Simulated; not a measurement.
# TiO2 (Anatase) (I4_1/amd): settings compared, part 2 of 2

Earlier steps stand in the parts before.

### 3 Relaxation of cell and atoms, r2SCAN

Input file input.yaml:

```yaml
crystal:
  lattice:
    - [-1.8921, 1.8921, 4.7573]
    - [1.8921, -1.8921, 4.7573]
    - [1.8921, 1.8921, -4.7573]
  atoms:
    - { symbol: Ti, position: [0.75, 0.25, 0.5] }
    - { symbol: Ti, position: [0.0, 0.0, 0.0] }
    - { symbol: O, position: [0.7919, 0.7919, 0.0] }
    - { symbol: O, position: [0.5419, 0.0419, 0.5] }
    - { symbol: O, position: [0.9581, 0.4581, 0.5] }
    - { symbol: O, position: [0.2081, 0.2081, 0.0] }
hamiltonian:
  xc: r2scan
  pseudopotentials: { kind: paw }
kpoints:
  mp_grid: { grid: [10, 10, 10] }
scf:
  occupations: { method: fermi_dirac, width: 0.05 }
output:
  forces: true
  stress: true
  eigenvalues: true
relax:
  f_tol: 0.01
  max_steps: 40
  cell: { stress_tol: 0.05 }
```

Potentials or basis: built-in PAW.

On the command line:

```console
> dft run input.yaml --threads 2 --pin off --max-ram 5632MiB --backend cpu --events-out ev --progress --plain --runs-dir out
```

Log:

```text
Warning: RAYON_NUM_THREADS=2 ignored (pool sized by the plan → 2); use --threads N
basis.fft_grid_basis auto: the FFT boxes are laid along the combinations [[1, 0, 1], [0, 1, 1], [0, 0, 1]] of the cell's own vectors, 3.784, 3.784 and 5.458 Å long. The dense box has 30×30×40 points. Along the cell's own vectors, as sized, it would have 40×40×40, 1.78 times as many. Of the 16 symmetry operations that the crystal satisfies within crystal.symmetry.tolerance (time reversal apart; of a slab, those that keep its plane) the dense box along the cell's own vectors carries 16, and the one as laid loses 14 of those. basis.fft_grid_basis: typed keeps the cell's own vectors: state it where this run's energies or levels are differenced outside the engine with another run's, or held beside a run that keeps those vectors.
Engine: dft, aarch64-unknown-linux-gnu
Pseudopotentials: kind: paw
Pseudopotential: Ti, paw, valence charge 12, recommended cutoff 500 eV (meta_gga), Ti.paw
Pseudopotential: O, paw, valence charge 6, recommended cutoff 500 eV (meta_gga), O.paw
Functional definition: r2SCAN
  parameter k0 = 0.174
  parameter k1 = 0.065
  parameter a1 = 4.9479
  exchange = r2scan_x(k0 = k0, k1 = k1, a1 = a1)
  correlation = r2scan_c
Crystal: 6 atoms, lattice volume = 68.125 Å³
Basis set: ecut = 500 eV, 1693 PW (Γ), FFT grids on a1+a3, a2+a3, a3, exchange–correlation on 120×120×160 points (64 copies of the dense FFT grid, shifted against one another)
Bands: 30, of which v1, the nominal top of the filled ones, is band 24 counted from 1 (23 counted from 0)
Symmetry: 16 space group operations
Space group: I41/amd (ITA 141), of the structure as read, at distance tolerance 4.1e-5 Å
k-points: 102 of 1000
Non-local potential: Ti, projectors of the file, l = 0: 3, l = 1: 2, l = 2: 3, l = 3: 1
Non-local potential: O, projectors of the file, l = 0: 2, l = 1: 2, l = 2: 1
PAW form: soft (Blöchl's): semilocal exchange-correlation on the pseudo side does not see the compensation charge
PAW frozen core: Ti, regenerated for the run's functional (the file was generated under x = pbe(κ = 0.804, μ = 0.2195149727645171), c = pbe(β = 0.06672455060314922))
PAW frozen core: O, regenerated for the run's functional (the file was generated under x = pbe(κ = 0.804, μ = 0.2195149727645171), c = pbe(β = 0.06672455060314922))
PAW one-centre angular grid: Ti, 590 points (default); XC on 160 Gauss nodes
PAW one-centre angular grid: O, 302 points (default); XC on 160 Gauss nodes
[... 70 lines left out ...]
  E_xc         = -482.714458
  E_vxc        = -693.317420  (∫ρ·V_xc dr)
  E_paw        = -2747.617627  (= ΣΔE_a)
  E_vpaw       = -498.329506  (= ΣTr[D̂ρ^β])
  E_aug_tail   = 0.004417  (compensation charges beyond the density's cutoff)
  E_vtau       = 45.861822  (kinetic-family band-sum trace: ∫τ·v_τ [+ j·A + Jᵃ·Aᵃ] dr)
  E_ewald      = -3316.877816
  E_core_change = -0.634678  (= ΣΔE_core)
  E_smearing   = -0.000000  (= −TS)
  E_closure    = 0.000000  (closes the sum)
  Σ components = -7292.663215   (vs F -7292.663215, Δ=0.00e0)
--- Forces (eV/Å), atoms counted from 1 ---
  atom   1  Ti    -0.00000000    -0.00000000     0.00000000
  atom   2  Ti    -0.00000000     0.00000000     0.00000000
  atom   3  O      0.00000000     0.00000000     0.00080631
  atom   4  O      0.00000000     0.00000000     0.00080631
  atom   5  O      0.00000000     0.00000000    -0.00080631
  atom   6  O      0.00000000    -0.00000000    -0.00080631
  max |Σ_I F_I| component: 1.17e-17 eV/Å
--- Stress (GPa, compression-positive) ---
       -0.000327       0.000000       0.000000
        0.000000      -0.000327       0.000000
       -0.000000      -0.000000      -0.008782
  P = ⅓ Tr σ = -0.0031 GPa (-0.031 kbar)
--- Band table (eV; the first three rows and the last of 102) ---
  k-point 0: bands = ["-51.6891", "-51.6304", "-27.0876", "-26.8470", "-26.8470", "-26.7782", "-26.7782", "-26.6923", "-11.7592", "-10.7475", "-10.6222", "-10.2702", "2.8471", "3.0250", "3.0250", "3.3867", "4.8209", "4.8209", "4.8564", "6.0909", "6.1223", "6.1223", "6.4391", "6.4391", "9.4424", "10.1549", "11.3557", "11.3557", "11.3563", "11.3563"]
  k-point 1: bands = ["-51.6872", "-51.6314", "-27.0870", "-26.8665", "-26.8540", "-26.7893", "-26.7784", "-26.6885", "-11.6618", "-10.6875", "-10.5796", "-10.2408", "2.8153", "2.8322", "2.9002", "3.4022", "4.6216", "4.9132", "4.9646", "5.8832", "5.9093", "5.9775", "6.1319", "6.5630", "9.8503", "10.2195", "10.9088", "11.1303", "11.1969", "11.3054"]
  k-point 2: bands = ["-51.6819", "-51.6345", "-27.0856", "-26.9132", "-26.8719", "-26.8183", "-26.7767", "-26.6853", "-11.3934", "-10.5356", "-10.4630", "-10.1654", "2.4259", "2.6268", "2.7839", "3.5034", "4.2017", "4.6984", "4.9293", "5.1749", "5.3001", "5.7472", "6.2784", "6.6703", "10.2573", "10.4602", "10.6236", "10.9727", "11.0044", "11.4457"]
  k-point 101: bands = ["-51.6598", "-51.6598", "-26.8935", "-26.8935", "-26.8693", "-26.8693", "-26.7556", "-26.7556", "-11.1861", "-11.1861", "-10.5352", "-10.5352", "3.1123", "3.1123", "3.1130", "3.1130", "4.8492", "4.8492", "5.5195", "5.5195", "5.6232", "5.6232", "6.7922", "6.7922", "9.7869", "9.7869", "11.1027", "11.1027", "11.6232", "11.6232"]
--- Relaxed structure (4 steps of the walk, 4 accepted, 1 SCFs on fresh bases) ---
  F+E_penalty+E_count = -7292.66321542 eV   max|allowed force component| = 8.063e-4 eV/Å   (the final SCF, on the basis selected at the relaxed cell)
  cell:  # Å, volume = 68.3912 Å³
    - [-1.8889684055333167, 1.8889684055333167, 4.791710373314725]
    - [1.8889684055333167, -1.8889684055333167, 4.791710373314725]
    - [1.8889684055333167, 1.8889684055333167, -4.791710373314725]
  atoms:
    - { symbol: Ti, position: [0.75, 0.25000000000000006, 0.5] }
    - { symbol: Ti, position: [3.750900879803793e-20, 3.7509008798037895e-20, -6.971414799443562e-35] }
    - { symbol: O, position: [0.7927180423875806, 0.7927180423875806, 9.926198198119884e-35] }
    - { symbol: O, position: [0.5427180423875807, 0.042718042387580604, 0.5000000000000001] }
    - { symbol: O, position: [0.9572819576124192, 0.4572819576124193, 0.5000000000000001] }
    - { symbol: O, position: [0.20728195761241935, 0.20728195761241935, 7.039107423355427e-35] }
```

Run time: 70 s. Hardware: 2 threads of Arm Neoverse V2, shared host; peak memory 0.67 GiB.

What came out:

```
Free energy                            : -7292.6632 eV
Relaxed volume                         : 11.40 Å³/atom
Relaxed cell                           : a = 5.486 Å, b = 5.486 Å, c = 5.486 Å, α = 139.72°, β = 139.72°, γ = 58.28°
Space group after relaxing (to 0.05 Å) : I4_1/amd (No. 141)
Energy gained by relaxing              : 0.2 meV/atom
Ionic steps                            : 5
Pressure after relaxing                : 0.0 GPa
Band gap on the k mesh                 : 2.54 eV, indirect (least direct gap 2.87 eV)
```

Step by step:
```
step  energy change (eV)  largest force (eV/Å)  volume (Å³)
   1              0.0000                0.0095        68.13
   2             -0.0007                0.0080        68.28
   3             -0.0012                0.0069        68.40
   4             -0.0012                0.0008        68.39
   5             -0.0014                0.0008        68.39
```

Final structure:
```cif
data_structure
_symmetry_space_group_name_H-M 'P 1'
_symmetry_Int_Tables_number 1
_cell_length_a 5.4861
_cell_length_b 5.4861
_cell_length_c 5.4861
_cell_angle_alpha 139.719
_cell_angle_beta 139.719
_cell_angle_gamma 58.280
_cell_volume 68.39
loop_
_atom_site_label
_atom_site_type_symbol
_atom_site_fract_x
_atom_site_fract_y
_atom_site_fract_z
_atom_site_occupancy
Ti1 Ti 0.75000 0.25000 0.50000 1
Ti2 Ti 0.00000 0.00000 0.00000 1
O1 O 0.79272 0.79272 0.00000 1
O2 O 0.54272 0.04272 0.50000 1
O3 O 0.95728 0.45728 0.50000 1
O4 O 0.20728 0.20728 0.00000 1
```

Caveat: the plane-wave basis is chosen anew once the cell has moved, so the energies of steps on either side of that aren't comparable; the PAW data sets come from PBE, with cores solved anew for the run's functional, which leaves a small shift of forces and pressure.
